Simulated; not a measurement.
## What DFT gives for SrBi₂O₆

```yaml
crystal:
  lattice:
    - [2.78367, 4.82146, 0.00000]
    - [-2.78367, 4.82146, 0.00000]
    - [0.00000, 0.00000, 5.36578]
  atoms:
    - { symbol: Sr, position: [0.00000, 0.00000, 0.00000] }
    - { symbol: Bi, position: [0.33333, 0.33333, 0.50000] }
    - { symbol: Bi, position: [0.66667, 0.66667, 0.50000] }
    - { symbol: O, position: [0.62780, 0.37220, 0.27640] }
    - { symbol: O, position: [0.00000, 0.62780, 0.27640] }
    - { symbol: O, position: [0.37220, 0.00000, 0.27640] }
    - { symbol: O, position: [0.00000, 0.37220, 0.72360] }
    - { symbol: O, position: [0.37220, 0.62780, 0.72360] }
    - { symbol: O, position: [0.62780, 0.00000, 0.72360] }
```

Method: PBE, no spin polarisation; PAW, plane waves to 420 eV, 5×5×5 Γ-centred mesh, fermi-dirac occupations (width 0.0114 eV), atoms fixed.

(1) What is the character of the valence top and the conduction bottom?

(2) What do density and ELF say about some of the short contacts?

(3) Metal or insulator? Give the gap.

(4) What does the stress say?

Origin: a database entry at a rescaled volume. Caveats: no spin-orbit coupling, which can shift this gap by tenths of an eV.

## Answers

(1) Within 0.7 eV of the edges, the states project mainly on O p (98 %) below the gap and on O p (59 %) and Bi s (23 %) above it.

(2) Bi–O at 2.13 Å: least valence density 0.71 e/Å³ and ELF 0.30 there. Sr–O at 2.55 Å: least valence density 0.22 e/Å³ and ELF 0.08 there, a closed-shell (ionic or weak) contact. These are pseudo-fields; inside the PAW spheres they differ from the all-electron ones.

(3) The gap is 1.38 eV, indirect (the least direct gap found is 1.61 eV).

(4) The pressure is 3.2 GPa (compression positive), so with the atoms held at these fractions the cell would first expand. The principal stresses 1.9, 3.9, 3.9 GPa differ, so its shape would change too.

Run time: the run behind this (9 atoms in its input) needed 87 s of wall time on one thread (processor not recorded). The program was a development build.
